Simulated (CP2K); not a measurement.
Runs of CP2K 2026.2 on ZrO2. The typed cell holds 6 atoms: a = 3.596 Å, b = 3.596 Å, c = 5.177 Å, α = 90.00°, β = 90.00°, γ = 90.00°. 

```csv
level,cutoff of the non-local correlation (Ry),gap on the mesh (eV),pressure (GPa),largest force (eV/Å)
vdW-DF2,300,3.84,19.8,4.23
PBE,-,3.85,8.9,3.97
r2SCAN,-,(c),(a),-
AM05,-,3.81,3.2,3.87
LDA,-,(b),-1.2,3.86
PBEsol,-,3.81,2.6,3.90
OLYP,-,3.94,7.7,-
```

Alike in all rows: task atomic charges; potentials or basis POTENTIAL_UZH Zr GTH-PBE-q12, O GTH-PBE-q6; DZVP-MOLOPT-PBE-GTH basis; no spin polarisation; cell atom 5 moved 0.30 Å; k mesh 7 × 7 × 5; smearing fermi-dirac 0.05 eV.

**Question.** Estimate the missing entries.

**Answer.** (a) 5.8; (b) 3.76; (c) 4.36.

Caveats: an odd mesh through Γ misses points on the zone boundary, where band edges often lie; the basis of atomic orbitals isn't converged, which shifts pressures, moduli and gaps; the potentials were made for another functional, which shifts forces and pressure (some runs); the forces don't sum to zero, a sign of grid noise (some runs); forces of over 1 eV/Å show positions far from the minimum, so gaps and moduli don't describe the material at rest (some runs).

A k mesh can miss the band edges, and the runs leave out spin-orbit coupling on Zr.

Cost: 7 timed runs behind this (inputs of 6 atoms) took 2 to 4.7 min of wall time each (median 2.1 min), on one thread of Arm Neoverse V1. Launch command: `OMP_NUM_THREADS=1 cp2k.psmp -i zro2_charges.inp -o zro2_charges.out`. The hosts were shared with other jobs, which can slow a run.
